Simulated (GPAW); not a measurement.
Runs of GPAW 26.7.0 on TiO2. The structure is tetragonal, space group P4_2/mnm (No. 136). The conventional cell has a = 4.600 Å, b = 4.600 Å, c = 2.959 Å, α = 90.00°, β = 90.00°, γ = 90.00°. Around Ti (site symmetry mmm) lie 6 O at 1.95 to 1.98 Å. O (site symmetry m2m) is surrounded by 3 Ti at 1.95 to 1.98 Å. The cell is a database's computed one.

```csv
task,level,potentials or basis,U,cell,cutoff (eV),maxiter,band path,band points,eigensolver,optimizer,other keys,gap on the mesh (eV),pressure (GPa),relaxed volume (Å³/atom),largest force (eV/Å)
band structure,vdW-DF,"GPAW PAW data sets (gpaw-data 1.2.1), pw",-,as given,800,150,"GXMGZRAZ,XR,MA",60,-,-,-,1.89,-,-,0.15
band structure,revTPSS,"GPAW PAW data sets (gpaw-data 1.2.1), pw",-,as given,800,150,"GXMGZRAZ,XR,MA",100,davidson,-,-,2.01,3.0,-,(b)
band structure,revPBE,"the program's PAW data sets (release 1.2.1) made for this functional, pw",-,as given,800,150,"GXMGZRAZ,XR,MA",80,-,-,-,1.90,9.2,-,0.06
single point,PBE,"GPAW PAW data sets (gpaw-data 1.2.1), pw",-,as given,700,50,-,-,-,-,"several, not listed",1.87,4.0,-,(d)
relaxation of cell and atoms,revPBE+D3,"the program's PAW data sets (release 1.2.1) made for this functional, pw",-,relaxed,800,150,-,-,-,FIRE,-,1.86,-0.1,10.64,0.02
relaxation of cell and atoms,PBEsol+D4,"PAW data sets generated in the run's folder for this functional, pw",-,relaxed,800,150,-,-,-,LBFGS,-,1.87,0.0,10.28,-
band structure,r2SCAN+U,"GPAW PAW data sets (gpaw-data 1.2.1), pw",Ti d U = 3.5 eV,as given,800,150,"GXMGZRAZ,XR,MA",80,-,-,-,2.84,(a),-,(c)
relaxation of cell and atoms,PBEint,"PAW data sets generated in the run's folder for this functional, pw",-,relaxed,800,150,-,-,-,BFGS,-,1.86,0.0,10.51,0.02
```

Alike in all rows: no spin polarisation; k mesh 4 × 4 × 6; smearing fermi-dirac 0.05 eV.

Problem. Estimate the missing entries.

Solution. (a) 4.5; (b) 0.05; (c) 0.04; (d) 0.03.

Caveats: the PAW data sets were made with another functional, which shifts forces and pressure a little (some runs); the real-space grid changes only in steps as the cell moves (some runs); the cutoff is short for stress and forces, so pressures can be off by a GPa or more (some runs).

A k mesh can miss the band edges.

Run times: 8 timed runs behind this (inputs of 6 atoms) took 66 s to 9.9 min of wall time each (median 5.6 min), on one thread of Arm Neoverse V1 or Arm Neoverse V2. For example: PBE single point, 66 s; revPBE band structure, 2.7 min; PBEsol+D4 cell relaxation, 4.3 min; PBEint cell relaxation, 6.9 min; r2SCAN+U band structure, 7.8 min; revPBE+D3 cell relaxation, 9.9 min. The times give a sense of scale, and aren't a controlled comparison. The hosts were shared with other jobs.
